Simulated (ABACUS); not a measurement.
A run of ABACUS 3.10.1 is set up as follows.

INPUT

```
INPUT_PARAMETERS
suffix              Th
calculation         scf
basis_type          lcao
pseudo_dir          ./
orbital_dir         ./
symmetry            1
dft_functional      pbe
ecutwfc             100
pseudo_rcut         10
nspin               1
nbands              15
ks_solver           genelpa
smearing_method     fd
smearing_sigma      0.00367493
scf_thr             1e-07
scf_nmax            100
mixing_type         broyden
mixing_beta         0.7
cal_force           1
cal_stress          1
out_mul             1
out_chg             1
out_pot             2
out_elf             1
```

The input STRU:

```
ATOMIC_SPECIES
Th 232.0377 Th.upf

NUMERICAL_ORBITAL
Th_confined-atom_8au_3s2p3d2f.orb

LATTICE_CONSTANT
1.8897261246

LATTICE_VECTORS
-2.0550000000 2.0550000000 2.0550000000
2.0550000000 -2.0550000000 2.0550000000
2.0550000000 2.0550000000 -2.0550000000

ATOMIC_POSITIONS
Direct

Th
0.0
1
0.0000000000 0.0000000000 0.0000000000 1 1 1
```

File KPT:

```
K_POINTS
0
Gamma
9 9 9 0 0 0
```

Potentials or basis: PseudoDojo NC SR 0.4.1 PBE standard, unnamed-code NC actinides, DZP LCAO (the cutoffs set its grid).

Run with:

```console
$ OMP_NUM_THREADS=1 mpirun -np 4 abacus > log
```

Estimate the pressure.

-2.6 GPa.

Predict the band gap on the k mesh.

none (metal or under the smearing width).

Caveat: the atomic orbitals were generated for these runs and aren't a published set; spin-orbit coupling is left out, which moves the levels of the heavy elements; the basis of atomic orbitals isn't converged, which shifts pressures, moduli and gaps.

Time and hardware: the PBE single point behind this needed 8.5 s of wall time on 4 MPI ranks of Intel Xeon Platinum 8375C (Ice Lake). The host was shared with other jobs.
